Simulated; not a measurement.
**Structure optimisation: zirconium, hcp**

These are results of DFT, revPBE, plane waves (420 eV) with PAW, scalar-relativistic, not measurements. The PAW files were generated under PBE, with cores re-solved for the functional.

k-point mesh 11×11×6, Fermi-Dirac smearing 0.1 eV, no spin polarisation. Cell and atoms relax.

Starting structure:

```yaml
crystal:
  lattice:
    - [3.2319982225, 0.0, 0.0]
    - [-1.6159991112, 2.7989925656, 0.0]
    - [0.0, 0.0, 5.147]
  atoms:
    - { symbol: Zr, position: [0.3333333333, 0.6666666667, 0.25] }
    - { symbol: Zr, position: [0.6666666667, 0.3333333333, 0.75] }
hamiltonian:
  xc: revpbe
  pseudopotentials:
    kind: paw
    paw:
      Zr: "pseudopotentials/Zr.paw"
basis:
  ecutwfc: 420
  fft_grid_basis: typed
kpoints:
  mp_grid: { grid: [11, 11, 6], shift: [0, 0, 0] }
magnetization:
  spin_polarized: false
scf:
  occupations: { method: fermi_dirac, width: 0.1 }
relax:
  max_steps: 60
  f_tol: 0.01
  cell: {}
```

**Question.** The pressure at the start is 2.1 GPa. By how much does the volume change?

**Answer.** From 23.28 to 23.81 Å³ per atom, 2.3 %. The final cell has a = 3.252 Å, c = 5.199 Å (c/a = 1.599).

**Question.** How much energy does the relaxation gain?

**Answer.** 3.6 meV per atom.

Path of the relaxation (the plane waves are chosen anew near the end, which can shift the energy a little):

```csv
step,E − E(final) (meV/atom),V (Å³/atom),P (GPa),max force (eV/Å)
0,3.57,23.281,2.12,0.000
1,0.07,23.788,0.09,0.000
2,0.06,23.812,0.00,0.000
3,0.00,23.812,0.00,0.000
```

The revPBE relaxation behind this (2 atoms in its input) needed 18 s of wall time on one thread (processor not recorded). The program was a development build.
